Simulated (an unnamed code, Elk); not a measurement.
# Code against code: BaS (Fm-3m)

```
Ba S
1.0
     0.00000    3.19375    3.19375
     3.19375    0.00000    3.19375
     3.19375    3.19375    0.00000
Ba S
1 1
Direct
  0.00000 0.00000 0.00000
  0.50000 0.50000 0.50000
```

Cell and positions are as listed in the database, not relaxed. Both programs use PBEsol, scalar-relativistic bands, a 6×6×6 mesh for the density and a 12×12×12 mesh for the levels. Elk 11.2.3 with local patches: APW+lo, RKmax 7.5, extra and conduction local orbitals on the fine mesh. The unnamed code: LAPW with a basis error target of 1 meV/atom.

Q: Elk gives a gap of 2.081 eV and a least direct gap of 2.192 eV on the mesh. What does the unnamed code give?

A: 2.081 and 2.190 eV: differences of 0 and -2 meV.

Q: How do the interband spectra along x compare, as means of ε₂ over windows of 3 eV (independent particles; Gaussian lines of σ = 0.15 eV in the unnamed code, Lorentzian lines of half width 0.11 eV in Elk)?

A: 

| window (eV) | Elk | unnamed code | unnamed code/Elk |
| --- | --- | --- | --- |
| 3 to 6 | 4.45 | 4.60 | 1.03 |
| 6 to 9 | 4.89 | 5.02 | 1.03 |
| 9 to 12 | 1.11 | 1.03 | 0.93 |
| 12 to 15 | 1.57 | 1.60 | 1.01 |
| 15 to 18 | 2.12 | 2.17 | 1.02 |
| 18 to 21 | 1.11 | 1.11 | 1.00 |
| 21 to 24 | 0.31 | 0.29 | 0.94 |

Lorentzian tails move some weight between windows, most of all next to a gap or a strong peak.

Q: How do the band masses at Γ compare (mₑ, negative for holes; Cartesian directions; Elk from fits to levels on short lines; the unnamed code from band slopes)?

A: 

```json
{"side": "valence", "direction": "100", "branch from the edge": "3", "Elk": "-0.217", "unnamed code": "-0.217"}
{"side": "valence", "direction": "100", "branch from the edge": "2", "Elk": "-2.62", "unnamed code": "-2.61"}
{"side": "valence", "direction": "100", "branch from the edge": "1", "Elk": "-2.63", "unnamed code": "-2.61"}
{"side": "valence", "direction": "110", "branch from the edge": "3", "Elk": "-0.306", "unnamed code": "-0.306"}
{"side": "valence", "direction": "110", "branch from the edge": "2", "Elk": "-0.579", "unnamed code": "-0.578"}
{"side": "valence", "direction": "110", "branch from the edge": "1", "Elk": "-2.63", "unnamed code": "-2.61"}
{"side": "valence", "direction": "111", "branch from the edge": "3", "Elk": "-0.355", "unnamed code": "-0.355"}
{"side": "valence", "direction": "111", "branch from the edge": "2", "Elk": "-0.782", "unnamed code": "-0.781"}
{"side": "valence", "direction": "111", "branch from the edge": "1", "Elk": "-0.781", "unnamed code": "-0.781"}
```

Keep in mind: no spin-orbit coupling on heavy atoms; semilocal gaps are low, and what follows the gap (onsets, screening, light masses) shifts with it; without spin-orbit coupling, bands that meet at the valence top are not the light and heavy holes of experiment.

Time and hardware (inputs of 2 atoms). Wall time on one thread of Arm Neoverse V2: PBEsol band structure in the unnamed code, 54 s. The times give a sense of scale. The hosts were shared, so the times are rough. The unnamed code was a development build.
